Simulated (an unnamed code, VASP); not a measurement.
Two plane-wave programs on SnS

```
CELL_PARAMETERS angstrom
2.04597 -5.66242 0.00000
2.04597 5.66242 0.00000
0.00000 0.00000 4.12055
ATOMIC_POSITIONS crystal
Sn 0.12000 0.88000 0.75000
Sn 0.88000 0.12000 0.25000
S 0.34900 0.65100 0.75000
S 0.65100 0.34900 0.25000
```

Change from the starting cell: volume scaled by 0.96.

Alike in both runs: task single point; functional PBE; k mesh 7 × 7 × 7; occupations fermi-dirac, width 0.05 eV; no spin polarisation.

```csv
,VASP,unnamed code
version,VASP 6.6.1,unnamed code
potentials or method,"VASP PAW PBE potentials, release 64 (Sn_d, S)",unnamed-code PAW
plane-wave cutoff (eV),520,420
valence electrons in the cell,40,40
```

|  | VASP | unnamed code | unnamed code less VASP |
| --- | --- | --- | --- |
| gap on the k mesh at the Fermi level (eV) | 0.69 | 0.70 | +0.012 |
| least direct gap on the mesh (eV) | 0.90 | 0.90 | 0.000 |
| pressure (GPa) | 0.9 | 0.9 | +0.06 |
| largest component of the traceless stress (GPa) | 1.32 | 1.36 | +0.035 |
| rms of the force components (eV/Å) | 0.097 | 0.097 | -0.0005 |

Atom by atom the forces differ by 0.001 eV/Å (rms over components). With one functional, cell and mesh, what is left measures potentials, basis and numerics.

Caveats: spin-orbit coupling is left out, which moves the levels of the heavy elements; the cell was measured hot, at 905 K; an odd mesh through Γ misses points on the zone boundary, where band edges often lie (VASP); odd divisions of the mesh miss points on the zone boundary, where band edges often lie, so the gap on the mesh can be too wide (unnamed code).

How long it took:

- unnamed code: 6.3 s of wall time on 1 thread of an Intel Xeon at 2.3 GHz, started by `dft run input.yaml --threads 1 --pin off --max-ram 3584MiB --backend cpu --events-out ev --progress --plain --runs-dir out`.

Each time is that of a single run on a host shared with other jobs, which can slow it. A run may also have computed things that aren't shown. The unnamed code was a development build.
